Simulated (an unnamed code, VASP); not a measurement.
# HgSe: VASP beside the unnamed code

```xyz
2
Lattice="0.0000 3.0390 3.0390 3.0390 0.0000 3.0390 3.0390 3.0390 0.0000" Properties=species:S:1:pos:R:3 pbc="T T T"
Hg    0.0000    0.0000    0.0000
Se    4.5585    4.5585    4.5585
```

Alike in both runs: task single point; functional PBEsol; k mesh 8 × 8 × 8; occupations gaussian, width 0.1 eV; no spin polarisation.

|  | VASP | unnamed code |
| --- | --- | --- |
| version | VASP 6.6.1 | unnamed code |
| potentials or method | VASP PAW PBE potentials, release 54 (Hg, Se) | unnamed-code PAW |
| plane-wave cutoff (eV) | 520 | 420 |
| valence electrons in the cell | 18 | 36 |

VASP gave:

| Item | Value |
| --- | --- |
| gap on the k mesh at the Fermi level (eV) | none |
| pressure (GPa) | 1.8 |

Question: What did the unnamed code give for the same quantities?

Answer: gap on the k mesh at the Fermi level (eV): none; pressure (GPa): 1.5.

A gap of «none» marks a metal or a gap that the smearing closes. With one functional, cell and mesh, what is left measures potentials, basis and numerics. The two sets of potentials don't hold the same shells in valence.

Caveats: the PAW data sets were made with another functional, which shifts forces and pressure a little (VASP); the PAW data sets come from PBE, with cores solved anew for the run's functional, which leaves a small shift of forces and pressure (unnamed code). The runs have no spin-orbit coupling, so splittings on Hg are missing.

Run times:

|  | VASP | unnamed code |
| --- | --- | --- |
| wall time | not given | 3.3 s |
| run on | 1 core | 2 threads |
| processor | Intel Xeon 6975P-C (Granite Rapids) | Intel Xeon at 2.5 GHz (Skylake/Cascade Lake) |
| launch command | `mpirun -np 1 vasp_std > vasp.out` | `dft run input.yaml --threads 2 --pin off --max-ram 5632MiB --backend cpu --events-out ev --progress --plain --runs-dir out` |

Each time is that of a single run on a shared host, so it is rough. A run may also have computed things that aren't shown. The unnamed code was a development build. These times show the scale of the cost.
